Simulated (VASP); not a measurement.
# Settings for BeS: self-consistent run

BeS, Imm2 (no. 44), 2 atoms in the cell. PBEsol; PAW potentials S, Be (PBE set). VASP 6.6.1. The cell is changed on purpose: last atom moved by 0.04 Å along z, cell strained by +1.5% along z.

Wanted: energy within 2 meV/atom.

What the run is for: energy.

Caution: the series after EDIFF ran at its loose choice, so their scatter is partly unfinished convergence.

POSCAR:
```
BeS
1.0
    0.0000000000      2.4250000000      2.4613750000
    2.4250000000      0.0000000000      2.4613750000
    2.4250000000      2.4250000000      0.0000000000
S Be
1 1
Direct
    0.7500000000      0.7500000000      0.7500000000
    0.0082474200      0.0082474200     -0.0082474200
```

The series start from Plane-wave cutoff (eV): 340; k-point mesh: 8 × 8 × 8; Precision mode (PREC): Accurate; Electronic threshold (eV): 1e-6; Bands in all (NBANDS): 14; Aspherical gradient terms in the spheres (LASPH): yes; Electronic algorithm: ALGO=Normal; Delay and inner steps: defaults; Placing of the Fermi level (EFERMI): EFERMI=MIDGAP. Each series keeps the choices made before it, and each single choice may use up half of a tolerance.

## Plane-wave cutoff (eV)

| Plane-wave cutoff (eV) | Energy less reference (meV/atom) | SCF iterations | Time (s) |
|---|---|---|---|
| 210 | 26.1 | 12 | 2.6 |
| 260 | 6.2 | 12 | 5.0 |
| 300 | 3.2 | 12 | 6.0 |
| 340 | 1.7 | 12 | 6.6 |
| 390 | 1.1 | 12 | 6.9 |
| 460 | 0.5 | 12 | 7.5 |
| 550 | 0.2 | 12 | 16 |
| 690 (reference) | 0.0 | 12 | 20 |

Chosen: 460, the loosest value from which every tighter one stays within half of the tolerance.

## k-point mesh

| k-point mesh | Energy less reference (meV/atom) | SCF iterations | Time (s) |
|---|---|---|---|
| 3 × 3 × 3 | 126.1 | 12 | 1.5 |
| 4 × 4 × 4 | 26.3 | 12 | 2.1 |
| 5 × 5 × 5 | 6.1 | 12 | 2.8 |
| 6 × 6 × 6 | 1.5 | 12 | 4.1 |
| 8 × 8 × 8 | 0.1 | 12 | 7.5 |
| 10 × 10 × 10 | 0.0 | 12 | 12 |
| 12 × 12 × 12 | 0.0 | 12 | 20 |
| 15 × 15 × 15 (reference) | 0.0 | 12 | 36 |

Chosen: 8 × 8 × 8.

## Precision mode (PREC)

| Precision mode (PREC) | Energy less reference (meV/atom) | SCF iterations | Time (s) |
|---|---|---|---|
| Low | -0.1 | 12 | 6.0 |
| Normal | 0.0 | 12 | 5.9 |
| Accurate (reference) | 0.0 | 12 | 7.5 |

Chosen: Low.

## Electronic threshold (eV)

| Electronic threshold (eV) | Energy less reference (meV/atom) | SCF iterations | Time (s) |
|---|---|---|---|
| 0.001 | 0.0 | 8 | 4.3 |
| 0.0001 | 0.0 | 9 | 4.7 |
| 1e-5 | 0.0 | 10 | 5.4 |
| 1e-6 | 0.0 | 12 | 6.0 |
| 1e-7 | 0.0 | 14 | 6.5 |
| 1e-8 (reference) | 0.0 | 15 | 7.1 |

Chosen: 0.001.

## Bands in all (NBANDS)

| Bands in all (NBANDS) | Energy less reference (meV/atom) | SCF iterations | Time (s) |
|---|---|---|---|
| 5 | 0.0 | 8 | 1.9 |
| 6 | 0.0 | 8 | 2.2 |
| 8 | 0.0 | 8 | 2.6 |
| 10 | 0.0 | 8 | 3.1 |
| 14 | 0.0 | 8 | 4.3 |
| 24 (reference) | 0.0 | 8 | 6.7 |

Chosen: 5.

## Aspherical gradient terms in the spheres (LASPH)

| Aspherical gradient terms in the spheres (LASPH) | Energy less reference (meV/atom) | SCF iterations | Time (s) |
|---|---|---|---|
| no | 0.0 | 8 | 1.8 |
| yes (reference) | 0.0 | 8 | 1.9 |

Chosen: no.

## Electronic algorithm

| Electronic algorithm | Energy less reference (meV/atom) | SCF iterations | Time (s) |
|---|---|---|---|
| ALGO=Normal | 0.0 | 8 | 1.8 |
| ALGO=Fast | 0.0 | 9 | 2.0 |
| ALGO=VeryFast | 0.0 | 15 | 2.4 |
| ALGO=All ISEARCH=1 | 0.0 | 10 | 2.0 |
| ALGO=All ISEARCH=0 | 0.0 | 10 | 2.0 |
| ALGO=Damped TIME=0.4 | 0.2 | 14 | 2.4 |
| ALGO=Damped TIME=0.1 | 0.6 | 22 | 3.0 |

Chosen: ALGO=Normal; no other choice that stays within half of the tolerance saves 30 % of the time.

## Delay and inner steps

| Delay and inner steps | Energy less reference (meV/atom) | SCF iterations | Time (s) |
|---|---|---|---|
| defaults | 0.0 | 8 | 1.8 |
| NELMDL=-2 | 0.0 | 7 | 1.8 |
| NELMDL=-8 | 0.0 | 11 | 2.2 |
| NELMDL=-12 | 0.0 | 15 | 2.5 |
| NRMM=2 | 0.0 | 8 | 1.6 |
| NRMM=6 | 0.0 | 8 | 1.9 |
| WEIMIN=0.001 | 0.0 | 8 | 1.8 |

Chosen: NRMM=2; it saves 0.2 s of 1.8.

## Placing of the Fermi level (EFERMI)

| Placing of the Fermi level (EFERMI) | Energy less reference (meV/atom) | SCF iterations | Time (s) |
|---|---|---|---|
| EFERMI=MIDGAP | 0.0 | 8 | 1.6 |
| EFERMI=LEGACY | 0.0 | 8 | 1.7 |

Chosen: EFERMI=MIDGAP.

## All choices together

| Input | Energy less reference (meV/atom) | Time (s) |
|---|---|---|
| the program's defaults (naive) | 12.2 | 0.7 |
| chosen settings | 0.6 | 1.6 |
| reference settings throughout | 0.0 | 207 |

The tolerance is met.

## The input

INCAR:
```
ALGO = Normal
EDIFF = 0.001
EFERMI = MIDGAP
ENCUT = 460
GGA = PS
GGA_COMPAT = F
ISIF = 2
ISMEAR = 0
LASPH = F
LCHARG = F
LREAL = F
LWAVE = F
NBANDS = 5
NELM = 120
NRMM = 2
PREC = Low
SIGMA = 0.03
```

KPOINTS:
```
Automatic mesh
0
Gamma
  8 8 8
  0 0 0
```

Commands:
```
cat potpaw_PBE.64/S/POTCAR potpaw_PBE.64/Be/POTCAR > POTCAR
mpirun -np 1 vasp_std > vasp.out
```

The chosen input took VASP 6.6.1 1.6 s on 1 core (Intel Xeon 6975P-C (Granite Rapids)), a shared host.

## An input that fails: mixing far too strong

The electronic loop stops at its limit of 82 steps.

Changes against the starting input:
```
- NELM = 120
+ NELM = 82
+ IMIX = 1
+ AMIX = 1.5
+ BMIX = 0.0001
```
